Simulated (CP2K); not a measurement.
ZrH2 under changes of volume

One of the cells (9.323 Å³/atom); the others are scaled copies at fixed shape and fractional positions:

```xyz
3
Lattice="3.4072 0.0000 0.0000 1.7036 2.9507 0.0000 1.7036 0.9836 2.7819" Properties=species:S:1:pos:R:3 pbc="T T T"
Zr    0.0000    0.0000    0.0000
H     1.7036    0.9836    0.6955
H     5.1107    2.9507    2.0865
```

The cell is a database's computed one.

- Program: CP2K 2026.2
- Functional: PBE
- Potentials or basis: POTENTIAL_UZH Zr GTH-PBE-q12, H GTH-PBE-q1; TZVP-MOLOPT-PBE-GTH basis
- Density cutoff: 7483 eV
- k mesh: 10 × 10 × 10
- Occupations: fermi-dirac, width 0.05 eV
- Spin: no spin polarisation

```csv
volume (Å³/atom),energy over the lowest point (meV/atom),pressure (GPa)
8.763,?,?
8.950,7.45,6.3
9.136,2.00,3.2
9.323,0.00,0.4
9.509,1.13,-2.2
9.696,5.09,-4.5
9.882,11.62,-6.6
```

What does the run at 8.763 Å³/atom give?

Energy over the lowest point 16.72 meV/atom; pressure 9.8 GPa.

Worked out: A Birch-Murnaghan fit of order 3 (a polynomial in V^(-2/3)) to the other rows has its minimum at 9.35 Å³/atom with B0 = V·E''(V) = 133 GPa and B' = 3.9. It gives 16.75 meV/atom at 8.763 Å³/atom, against the run's 16.72, and -dE/dV = 9.7 GPa, against 9.8.

Energies are extrapolated to zero smearing.

Caveats: the basis of atomic orbitals isn't converged, which shifts pressures, moduli and gaps.

Run times: 7 timed runs behind this (PBE single point; inputs of 3 atoms) took 74 to 93 s of wall time each (median 80 s), on one thread of Arm Neoverse V2. Launch command: `OMP_NUM_THREADS=1 cp2k.psmp -i zrh2_eos.inp -o zrh2_eos.out`. The hosts were shared with other jobs.
